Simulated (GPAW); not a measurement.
## LaZn in GPAW: convergence with k mesh

Input of the first run (k mesh 2 × 2 × 2); the others differ in this setting and in those tied to it:

run.py

```python
from ase import Atoms
from ase.dft.bandgap import bandgap
from ase.io import write
from ase.units import GPa
from gpaw import GPAW, PW

atoms = Atoms(['La', 'Zn'],
              cell=[[3.75, 0.0, 0.0],
                    [0.0, 3.75, 0.0],
                    [0.0, 0.0, 3.75]],
              scaled_positions=[[0.5, 0.5, 0.5],
                                [0.0, 0.0, 0.0]],
              pbc=True)

calc = GPAW(mode=PW(800),
            xc='LDA',
            kpts={'size': (2, 2, 2), 'gamma': True},
            occupations={'name': 'fermi-dirac', 'width': 0.05},
            nbands=25,
            convergence={'density': 1e-05, 'energy': 1e-05},
            maxiter=100,
            txt='gpaw.txt')
atoms.calc = calc
energy = atoms.get_potential_energy()
forces = atoms.get_forces()
stress = atoms.get_stress()
calc.write('gs.gpw')
write('result.traj', atoms)
print(f'Energy: {energy:.6f} eV')
print('Forces (eV/A):')
print(forces.round(4))
print('Stress (GPa):', (stress / GPa).round(3))
print('Fermi level:', round(calc.get_fermi_level(), 4), 'eV')
print(f'Gap: {bandgap(calc)[0]:.4f} eV, direct: {bandgap(calc, direct=True)[0]:.4f} eV')
```

Potentials or basis: the program's PAW data sets (release 1.2.1) made for this functional, pw.

Launch:

```sh
$ OMP_NUM_THREADS=1 python run.py
```

Hardware: 1 thread of Arm Neoverse V1 (shared host).

| k mesh | energy less the tightest run, at zero smearing (meV/atom) | pressure (GPa) | SCF cycles | CPU time (s) | peak memory (GiB) |
| --- | --- | --- | --- | --- | --- |
| 2 × 2 × 2 | -137.02 | -6.74 | 10 | 7.5 | 0.18 |
| 3 × 3 × 3 | -173.04 | -6.92 | 10 | 7.5 | 0.18 |
| 4 × 4 × 4 | -47.71 | -5.34 | 10 | 13 | 0.19 |
| 5 × 5 × 5 | -12.37 | -4.67 | 10 | 13 | 0.19 |
| 6 × 6 × 6 | 2.64 | -4.13 | 10 | 23 | 0.2 |
| 7 × 7 × 7 | 0.21 | -3.95 | 10 | 23 | 0.2 |
| 8 × 8 × 8 | 7.89 | -3.99 | 10 | 36 | 0.23 |
| 10 × 10 × 10 | 0.00 | -4.13 | 10 | 57 | 0.27 |

Not settled before the last step: the energy (to 1 meV/atom), the pressure (to 0.1 GPa). Meshes of other sizes hit other points, so gaps and Fermi surfaces needn't settle smoothly. The tightest run that finished is the yardstick and may itself not be fully converged.

Caveat, for the tightest run too: one-centre terms of the f shell are cut off. The run has no spin-orbit coupling, so splittings on La are missing.
